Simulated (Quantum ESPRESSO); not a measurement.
# HfPbO3 (Pm-3m) in Quantum ESPRESSO: reference runs

Reference runs on HfPbO3: the cell as given and a disturbed copy.

Program: Quantum ESPRESSO 7.5. These are calculated values, not measurements. Logs are shortened: lines on timing, memory, paths and dates and some standing lists are left out, and cuts for length are marked.

## 1. The crystal as given

Symmetry: Pm-3m, No. 221, cubic system. Conventional cell: a = 4.155 Å, b = 4.155 Å, c = 4.155 Å, α = 90.00°, β = 90.00°, γ = 90.00°. Pb (site symmetry m-3m) is surrounded by 12 O at 2.94 Å. Hf (site symmetry m-3m) has 6 O at 2.08 Å as nearest neighbours. O (site symmetry 4/mmm) is surrounded by 2 Hf at 2.08 Å.

The cell comes from a database or a generator and needn't be the stable form of this composition.

## 2. Single point, PBE

Input file pw.in:

```
&CONTROL
  calculation = 'scf'
  prefix = 'pwscf'
  outdir = './tmp'
  pseudo_dir = './pseudo'
  tprnfor = .true.
  tstress = .true.
  disk_io = 'low'
/
&SYSTEM
  ibrav = 0
  nat = 5
  ntyp = 3
  ecutwfc = 60
  ecutrho = 440
  nbnd = 31
  occupations = 'smearing'
  smearing = 'fd'
  degauss = 0.00367493
/
&ELECTRONS
  conv_thr = 1d-09
  electron_maxstep = 120
  mixing_beta = 0.5
/
ATOMIC_SPECIES
Pb   207.2000 Pb.pbe-dn-kjpaw_psl.0.2.2.UPF
Hf   178.4900 Hf-sp.oncvpsp.upf
O     15.9990 O.pbe-n-kjpaw_psl.0.1.UPF
CELL_PARAMETERS angstrom
   4.1554810000    0.0000000000    0.0000000000
   0.0000000000    4.1554810000    0.0000000000
   0.0000000000    0.0000000000    4.1554810000
ATOMIC_POSITIONS crystal
Pb     0.0000000000    0.0000000000    0.0000000000
Hf     0.5000000000    0.5000000000    0.5000000000
O      0.5000000000    0.5000000000    0.0000000000
O      0.5000000000    0.0000000000    0.5000000000
O      0.0000000000    0.5000000000    0.5000000000
K_POINTS automatic
7 7 7 0 0 0
```

Input file pp_density.in:

```
&INPUTPP
  prefix = 'pwscf'
  outdir = './tmp'
  filplot = 'density.dat'
  plot_num = 0
/
&PLOT
  nfile = 1
  filepp(1) = 'density.dat'
  iflag = 3
  output_format = 6
  fileout = 'density.cube'
/
```

Input file pp_potential.in:

```
&INPUTPP
  prefix = 'pwscf'
  outdir = './tmp'
  filplot = 'potential.dat'
  plot_num = 11
/
&PLOT
  nfile = 1
  filepp(1) = 'potential.dat'
  iflag = 3
  output_format = 6
  fileout = 'potential.cube'
/
```

Potentials or basis: SSSP 1.3 efficiency PBE.

Command:

```
> OMP_NUM_THREADS=1 pw.x -in pw.in > pw.out
> OMP_NUM_THREADS=1 pp.x -in pp_density.in > pp_density.out
> OMP_NUM_THREADS=1 pp.x -in pp_potential.in > pp_potential.out
```

pw.out:

```text
This program is part of the open-source Quantum ESPRESSO suite
     for quantum simulation of materials; please cite
         "P. Giannozzi et al., J. Phys.:Condens. Matter 21 395502 (2009);
         "P. Giannozzi et al., J. Phys.:Condens. Matter 29 465901 (2017);
         "P. Giannozzi et al., J. Chem. Phys. 152 154105 (2020);
     in publications or presentations arising from this work. More details at

     file Pb.pbe-dn-kjpaw_psl.0.2.2.UPF: wavefunction(s)  6S renormalized
     file O.pbe-n-kjpaw_psl.0.1.UPF: wavefunction(s)  2P renormalized
     Message from routine setup:
     using ibrav=0 with symmetry is DISCOURAGED, use correct ibrav instead

     G-vector sticks info
     --------------------
     sticks:   dense  smooth     PW     G-vecs:    dense   smooth      PW
     Sum        2161    1185    341                75421    30551    4729

     Using Slab Decomposition

     bravais-lattice index     =            0
     lattice parameter (alat)  =       7.8527  a.u.
     unit-cell volume          =     484.2398 (a.u.)^3
     number of atoms/cell      =            5
     number of atomic types    =            3
     number of electrons       =        44.00
     number of Kohn-Sham states=           31
     kinetic-energy cutoff     =      60.0000  Ry
     charge density cutoff     =     440.0000  Ry
     scf convergence threshold =      1.0E-09
     mixing beta               =       0.5000
     number of iterations used =            8  plain     mixing
     Exchange-correlation= SLA  PW   PBX  PBC
                           (   1   4   3   4   0   0   0)

     celldm(1)=   7.852721  celldm(2)=   0.000000  celldm(3)=   0.000000
     celldm(4)=   0.000000  celldm(5)=   0.000000  celldm(6)=   0.000000

     crystal axes: (cart. coord. in units of alat)
               a(1) = (   1.000000   0.000000   0.000000 )
               a(2) = (   0.000000   1.000000   0.000000 )
               a(3) = (   0.000000   0.000000   1.000000 )

     reciprocal axes: (cart. coord. in units 2 pi/alat)
               b(1) = (  1.000000  0.000000  0.000000 )
               b(2) = (  0.000000  1.000000  0.000000 )
               b(3) = (  0.000000  0.000000  1.000000 )

     PseudoPot. # 1 for Pb read from file:
     Pb.pbe-dn-kjpaw_psl.0.2.2.UPF
     Pseudo is Projector augmented-wave + core cor, Zval = 14.0
     Generated using "atomic" code by A. Dal Corso  v.5.0.99 svn rev. 10869
     Shape of augmentation charge: PSQ
     Using radial grid of 1281 points,  6 beta functions with:
                l(1) =   0
                l(2) =   0
                l(3) =   1
                l(4) =   1
                l(5) =   2
                l(6) =   2
     Q(r) pseudized with 0 coefficients

     PseudoPot. # 2 for Hf read from file:
     Hf-sp.oncvpsp.upf
     Pseudo is Norm-conserving + core correction, Zval = 12.0
     Generated using ONCVPSP code by D. R. Hamann
     Using radial grid of 1656 points,  8 beta functions with:
                l(1) =   0
                l(2) =   0
                l(3) =   1
                l(4) =   1
                l(5) =   2
                l(6) =   2
                l(7) =   3
                l(8) =   3

     PseudoPot. # 3 for O  read from file:
     O.pbe-n-kjpaw_psl.0.1.UPF
     Pseudo is Projector augmented-wave + core cor, Zval =  6.0
     Generated using "atomic" code by A. Dal Corso  v.5.0.99 svn rev. 10869
     Shape of augmentation charge: BESSEL
     Using radial grid of 1095 points,  4 beta functions with:
                l(1) =   0
                l(2) =   0
                l(3) =   1
                l(4) =   1
     Q(r) pseudized with 0 coefficients

     atomic species   valence    mass     pseudopotential
     Pb               14.00   207.20000     Pb( 1.00)
     Hf               12.00   178.49000     Hf( 1.00)
     O                 6.00    15.99900     O ( 1.00)

     48 Sym. Ops., with inversion, found

   Cartesian axes

     site n.     atom                  positions (alat units)
         1        Pb     tau(   1) = (   0.0000000   0.0000000   0.0000000  )
         2        Hf     tau(   2) = (   0.5000000   0.5000000   0.5000000  )
         3        O      tau(   3) = (   0.5000000   0.5000000   0.0000000  )
         4        O      tau(   4) = (   0.5000000   0.0000000   0.5000000  )
         5        O      tau(   5) = (   0.0000000   0.5000000   0.5000000  )

     number of k points=    20  Fermi-Dirac smearing, width (Ry)=  0.0037
                       cart. coord. in units 2pi/alat
        k(    1) = (   0.0000000   0.0000000   0.0000000), wk =   0.0058309
        k(    2) = (   0.0000000   0.0000000   0.1428571), wk =   0.0349854
        k(    3) = (   0.0000000   0.0000000   0.2857143), wk =   0.0349854
        k(    4) = (   0.0000000   0.0000000   0.4285714), wk =   0.0349854
        k(    5) = (   0.0000000   0.1428571   0.1428571), wk =   0.0699708
        k(    6) = (   0.0000000   0.1428571   0.2857143), wk =   0.1399417
[... 12 lines left out ...]
        k(   19) = (   0.2857143   0.4285714   0.4285714), wk =   0.1399417
        k(   20) = (   0.4285714   0.4285714   0.4285714), wk =   0.0466472

     Dense  grid:    75421 G-vectors     FFT dimensions: (  54,  54,  54)

     Smooth grid:    30551 G-vectors     FFT dimensions: (  40,  40,  40)

     Initial potential from superposition of free atoms

     starting charge      43.9958, renormalised to      44.0000
     Starting wfcs are   31 randomized atomic wfcs

     Self-consistent Calculation

     iteration #  1     ecut=    60.00 Ry     beta= 0.50
     Davidson diagonalization with overlap
     ethr =  1.00E-02,  avg # of iterations =  2.9

     total energy              =   -1108.14006117 Ry
     estimated scf accuracy    <       1.84767123 Ry

     iteration #  2     ecut=    60.00 Ry     beta= 0.50
     Davidson diagonalization with overlap
     ethr =  4.20E-03,  avg # of iterations =  2.2

     total energy              =   -1108.66877334 Ry
     estimated scf accuracy    <       1.01691615 Ry

     iteration #  3     ecut=    60.00 Ry     beta= 0.50
     Davidson diagonalization with overlap
     ethr =  2.31E-03,  avg # of iterations =  2.0

     total energy              =   -1108.86224478 Ry
     estimated scf accuracy    <       0.01920466 Ry

     iteration #  4     ecut=    60.00 Ry     beta= 0.50
     Davidson diagonalization with overlap
     c_bands:  1 eigenvalues not converged
     ethr =  4.36E-05,  avg # of iterations = 12.3

     total energy              =   -1108.87112116 Ry
     estimated scf accuracy    <       0.00105042 Ry

     iteration #  5     ecut=    60.00 Ry     beta= 0.50
     Davidson diagonalization with overlap
     c_bands:  1 eigenvalues not converged
     c_bands:  1 eigenvalues not converged
     c_bands:  1 eigenvalues not converged
     ethr =  2.39E-06,  avg # of iterations = 10.0

     total energy              =   -1108.87155083 Ry
     estimated scf accuracy    <       0.00011666 Ry

     iteration #  6     ecut=    60.00 Ry     beta= 0.50
     Davidson diagonalization with overlap
     ethr =  2.65E-07,  avg # of iterations =  4.6

     total energy              =   -1108.87157941 Ry
     estimated scf accuracy    <       0.00000978 Ry

     iteration #  7     ecut=    60.00 Ry     beta= 0.50
     Davidson diagonalization with overlap
     ethr =  2.22E-08,  avg # of iterations =  3.5

     total energy              =   -1108.87158345 Ry
     estimated scf accuracy    <       0.00000125 Ry

     iteration #  8     ecut=    60.00 Ry     beta= 0.50
     Davidson diagonalization with overlap
     ethr =  2.84E-09,  avg # of iterations =  4.7

     total energy              =   -1108.87158398 Ry
     estimated scf accuracy    <       0.00000019 Ry

     iteration #  9     ecut=    60.00 Ry     beta= 0.50
     Davidson diagonalization with overlap
     c_bands:  1 eigenvalues not converged
     ethr =  4.37E-10,  avg # of iterations =  4.5

     total energy              =   -1108.87158402 Ry
     estimated scf accuracy    <       0.00000003 Ry

     iteration # 10     ecut=    60.00 Ry     beta= 0.50
     Davidson diagonalization with overlap
     ethr =  5.91E-11,  avg # of iterations =  5.0

     total energy              =   -1108.87158402 Ry
     estimated scf accuracy    <       0.00000002 Ry

     iteration # 11     ecut=    60.00 Ry     beta= 0.50
     Davidson diagonalization with overlap
     ethr =  3.52E-11,  avg # of iterations =  2.1

     total energy              =   -1108.87158402 Ry
     estimated scf accuracy    <          2.5E-09 Ry

     iteration # 12     ecut=    60.00 Ry     beta= 0.50
     Davidson diagonalization with overlap
     ethr =  5.79E-12,  avg # of iterations =  4.6

     End of self-consistent calculation

          k = 0.0000 0.0000 0.0000 (  3791 PWs)   bands (ev):

   -50.2280 -18.9862 -18.9862 -18.9862  -7.3380  -6.6876  -6.6876  -6.0436
    -6.0436  -6.0436  -5.8836  -5.8836   3.4919   7.0488   7.0488   7.0488
     8.7565   8.7565   8.7565   9.2517   9.2517   9.2517  13.9670  13.9670
    13.9670  16.1565  16.1565  16.1565  18.0801  18.0801  19.4567

          k = 0.0000 0.0000 0.1429 (  3823 PWs)   bands (ev):

   -50.2279 -19.0124 -18.9854 -18.9854  -7.2509  -6.6586  -6.6072  -6.0473
    -6.0473  -6.0433  -5.9143  -5.8641   3.3156   7.0877   7.0877   7.1283
     8.6117   8.6117   8.7087   8.8164   9.2102   9.2102  13.9789  14.3355
    14.3355  15.1342  16.0901  16.0901  18.1568  18.7967  19.6436

          k = 0.0000 0.0000 0.2857 (  3815 PWs)   bands (ev):

   -50.2276 -19.0703 -18.9837 -18.9837  -7.0938  -6.5823  -6.3994  -6.0556
    -6.0556  -6.0424  -5.9942  -5.7871   2.9811   6.5552   7.1755   7.1755
     8.2786   8.2786   8.6054   8.8398   9.2025   9.2025  13.5541  14.0061
    14.8872  14.8872  16.2246  16.2246  18.2801  19.7397  20.1797

          k = 0.0000 0.0000 0.4286 (  3808 PWs)   bands (ev):

   -50.2273 -19.1157 -18.9824 -18.9824  -6.9987  -6.5012  -6.2447  -6.0782
    -6.0622  -6.0622  -6.0417  -5.6562   2.7585   5.7488   7.2453   7.2453
     8.0367   8.0367   8.5262   9.2256   9.2256   9.5039  12.3292  14.0283
    14.9314  14.9314  16.7991  16.7991  18.3447  20.0725  20.7496

          k = 0.0000 0.1429 0.1429 (  3803 PWs)   bands (ev):
[... 90 lines left out ...]
          k = 0.2857 0.2857 0.4286 (  3799 PWs)   bands (ev):

   -50.2265 -19.1095 -19.0632 -19.0627  -6.5352  -6.3924  -6.2495  -6.0476
    -6.0354  -5.7776  -5.6896  -5.5952   2.8137   5.7618   5.8484   6.1121
     6.7306   6.8364   7.5507   9.1795   9.2002   9.4261  13.5991  14.4278
    15.3673  16.3463  16.9557  16.9935  20.8526  21.6660  22.0949

          k = 0.2857 0.4286 0.4286 (  3795 PWs)   bands (ev):

   -50.2263 -19.1080 -19.1078 -19.0615  -6.5388  -6.2995  -6.2915  -6.0384
    -6.0218  -5.6447  -5.5444  -5.5321   2.9616   5.6039   5.7082   5.7553
     6.0190   6.7724   6.8063   9.3132   9.3139   9.6323  14.2313  14.7602
    15.2144  16.9178  16.9360  17.4999  20.4556  21.9533  21.9759

          k = 0.4286 0.4286 0.4286 (  3801 PWs)   bands (ev):

   -50.2261 -19.1065 -19.1064 -19.1064  -6.3826  -6.3622  -6.3622  -6.0201
    -6.0201  -5.4645  -5.4388  -5.4388   3.4141   5.3528   5.3528   5.4558
     5.8490   6.0086   6.0086   9.6151   9.6151   9.6414  14.9017  15.3381
    15.3381  17.4458  17.4915  17.4915  20.5937  20.5937  20.9524

     the Fermi energy is    10.9818 ev

!    total energy              =   -1108.87158402 Ry
     estimated scf accuracy    <          2.4E-11 Ry
     smearing contrib. (-TS)   =      -0.00000000 Ry
     internal energy E=F+TS    =   -1108.87158402 Ry

     The total energy is F=E-TS. E is the sum of the following terms:
     one-electron contribution =     -64.72235284 Ry
     hartree contribution      =      63.01409373 Ry
     xc contribution           =     -95.31165522 Ry
     ewald contribution        =    -254.86936485 Ry
     one-center paw contrib.   =    -756.98230484 Ry

     convergence has been achieved in  12 iterations

     Forces acting on atoms (cartesian axes, Ry/au):

     atom    1 type  1   force =     0.00000000    0.00000000    0.00000000
     atom    2 type  2   force =     0.00000000    0.00000000    0.00000000
     atom    3 type  3   force =     0.00000000    0.00000000    0.00000000
     atom    4 type  3   force =     0.00000000    0.00000000    0.00000000
     atom    5 type  3   force =     0.00000000    0.00000000    0.00000000

     Total force =     0.000000     Total SCF correction =     0.000000

     Computing stress (Cartesian axis) and pressure

          total   stress  (Ry/bohr**3)                   (kbar)     P=        1.76
   0.00001196   0.00000000   0.00000000            1.76        0.00        0.00
   0.00000000   0.00001196   0.00000000            0.00        1.76        0.00
   0.00000000   0.00000000   0.00001196            0.00        0.00        1.76

=------------------------------------------------------------------------------=
   JOB DONE.
=------------------------------------------------------------------------------=
```

Wall time 74 s (1 thread of Arm Neoverse V1, shared host); peak memory 0.38 GiB.

What came out:

```yaml
Free_energy: -15086.9665 eV
Pressure: 0.2 GPa
Band_gap_on_the_k_mesh: 2.69 eV, indirect (least direct gap 2.83 eV)
```

Levels at points of the mesh, in eV from the valence-band top:
```
           k point  band 19  band 20  band 21  band 22  band 23  band 24  band 25  band 26
(0.00, 0.00, 0.00)    -0.88    -0.39    -0.39    -0.39     4.33     4.33     4.33     6.52
```

Caveat: spin-orbit coupling is left out, which as a rule narrows the gap of such compounds by several tenths of an eV; an odd mesh through Γ misses points on the zone boundary, where band edges often lie.

## 3. Single point, PBE (atoms moved at random, drawn with an rms of 0.05 Å)

Edit pw.in of step 2 so:

```diff
@@ -7,3 +7,3 @@
   tstress = .true.
-  disk_io = 'low'
+  disk_io = 'nowf'
 /
@@ -34,7 +34,7 @@
 ATOMIC_POSITIONS crystal
-Pb     0.0000000000    0.0000000000    0.0000000000
-Hf     0.5000000000    0.5000000000    0.5000000000
-O      0.5000000000    0.5000000000    0.0000000000
-O      0.5000000000    0.0000000000    0.5000000000
-O      0.0000000000    0.5000000000    0.5000000000
+Pb    -0.0103000000   -0.0012810000   -0.0068360000
+Hf     0.5097820000    0.5009820000    0.4981210000
+O      0.5049420000    0.5029230000   -0.0040280000
+O      0.5069580000   -0.0008950000    0.4939380000
+O     -0.0053500000    0.5087060000    0.5008360000
 K_POINTS automatic
```

Potentials or basis: SSSP 1.3 efficiency PBE.

Command:

```
> OMP_NUM_THREADS=1 pw.x -in pw.in > pw.out
```

Wall time 7.9 min (1 thread of Arm Neoverse V1, shared host); peak memory 0.65 GiB.

Results (log left out):

```yaml
Free_energy: -15086.9408 eV
Pressure: 0.6 GPa
Largest_force: 0.810 eV/Å
Band_gap_on_the_k_mesh: 2.69 eV, indirect (least direct gap 2.82 eV)
```

Forces in eV/Å, atoms in the order of the input:
```
Pb  -0.023 -0.079 -0.003
Hf  -0.692 -0.086 -0.118
O   -0.042 -0.032  0.101
O   -0.052  0.255  0.026
O    0.808 -0.057 -0.005
```

Stress tensor (GPa, compression positive):
```
 0.98 -0.02  0.01
-0.02  0.39 -0.01
 0.01 -0.01  0.37
```

Levels at points of the mesh, in eV from the valence-band top:
```
           k point  band 20  band 21  band 22  band 23  band 24  band 25
(0.00, 0.00, 0.00)    -0.40    -0.40    -0.39     4.34     4.36     4.37
```

Caveat: spin-orbit coupling is left out, which as a rule narrows the gap of such compounds by several tenths of an eV; an odd mesh through Γ misses points on the zone boundary, where band edges often lie.
